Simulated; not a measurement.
# LuH2: competing structures

The calculation used an electronic-structure code, DFT PBE, scalar-relativistic, plane waves, PAW. Settings: cutoff 420 eV, Γ-centred meshes spaced at most about 0.3 Å⁻¹, and about 0.25 Å⁻¹ or finer for metals (2π included), Gaussian smearing. No spin polarisation.

Energies over the elements count from the elements' standard structures at the same level (H₂ as a molecule), with no fitted energy shifts.

These are static total energies at zero pressure. Larger cells and other orderings weren't all tried, so the list isn't exhaustive. The k mesh leaves some 4 meV/atom of noise in the energy of each metallic cell. With hydrogen, zero-point motion can shift formation energies by some tens of meV/atom.

Invented guesses and database cells were relaxed alike, and ends that match in structure were merged. ΔE counts from the first row. Coordination counts H atoms around Lu (those within 1.25 times the shortest such distance or 1.15 times the sum of covalent radii; a plus sign parts nearer from farther groups). The ends were matched against large subsets of the Crystallography Open Database and the Materials Project, so a missing match doesn't prove that a structure is unreported.

```
#                reached from       type and space group  atoms  Å³/atom  coordination  ΔE (meV/atom)  gap on mesh (eV)  in databases
1  a cell as deposited in COD  fluorite, Fm-3m (No. 225)      3     10.5          Lu 8              0              0.00           COD
2                 random cell           P6_3mc (No. 186)      6     11.1          Lu 7            186              0.00      no match
3         DySe2 type (P4/nmm)    Cu2Sb, P4/nmm (No. 129)      6     10.2        Lu 5+4            203              0.00      no match
4        MoS2 type (P6_3/mmc)         P6_3/mmc (No. 194)      6     10.7          Lu 8            212              0.00      no match
5                 random cell           P6/mmm (No. 191)      3     14.2          Lu 6            478              0.00      no match
```

The lowest: Space group Fm-3m (No. 225), cubic, a = 5.020 Å. Around Lu lie 8 H at 2.17 Å; around H lie 4 Lu at 2.17 Å and 6 H at 2.51 Å. Its energy over the elements is −0.66 eV/atom. It is a structure that the Crystallography Open Database (COD) lists.

```
Lu H
1.0
     0.00000    2.50989    2.50989
     2.50989    0.00000    2.50989
     2.50989    2.50989    0.00000
Lu H
1 2
Direct
  0.00000 0.00000 0.00000
  0.25000 0.25000 0.25000
  0.75000 0.75000 0.75000
```

The second: Space group P6_3mc (No. 186), hexagonal, a = 3.527 Å, c = 6.174 Å. Around Lu lie 7 H at 2.10–2.24 Å; H on its first site has 3 Lu at 2.10 Å and 6 H at 2.49–2.62 Å; H on its second site is surrounded by 4 Lu at 2.16–2.24 Å and 6 H at 2.49–2.62 Å. Counting H atoms around Lu, the first has Lu 8 and the second has Lu 7. Shaken at random and relaxed again, row 4 came back. Cells without such a test can be saddle points. Some structure types and database cells were kept out of the candidates from the start, so a known form may be missing.
